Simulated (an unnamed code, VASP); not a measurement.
## VH2 in VASP and in the unnamed code

```
CELL_PARAMETERS angstrom
0.00000 2.10500 2.10500
2.10500 0.00000 2.10500
2.10500 2.10500 0.00000
ATOMIC_POSITIONS crystal
V 0.00000 0.00000 0.00000
H 0.75000 0.75000 0.75000
H 0.25000 0.25000 0.25000
```

Alike in both runs: functional PBE; k mesh 18 × 18 × 18; occupations gaussian, width 0.1 eV; no spin polarisation.

The unnamed code relaxed the structure, and its values are those at the end. VASP's run is a single point on that final structure, the one shown.

```csv
,VASP,unnamed code
version,VASP 6.6.1,unnamed code
potentials or method,"VASP PAW PBE potentials, release 64 (V_sv, H)","scalar-relativistic, plane waves, PAW"
plane-wave cutoff (eV),520,420
valence electrons in the cell,15,15
```

```csv
,VASP,unnamed code,unnamed code less VASP
gap on the k mesh at the Fermi level (eV),none,none,-
pressure (GPa),0.0,0.0,-0.03
```

A gap of «none» marks a metal or a gap that the smearing closes.

How long it took:

- unnamed code: 4.7 s of wall time on 1 thread of an Intel Xeon 6975P-C (Granite Rapids), started by `dft run input.yaml --threads 1 --pin off --max-ram 2048MiB --backend cpu --events-out ev --progress --plain --runs-dir out`.

Each run was timed once on a host shared with other jobs, which can slow it. The unnamed code's time covers its whole relaxation, of 3 steps. The unnamed code was a development build. These times show the scale of the cost.
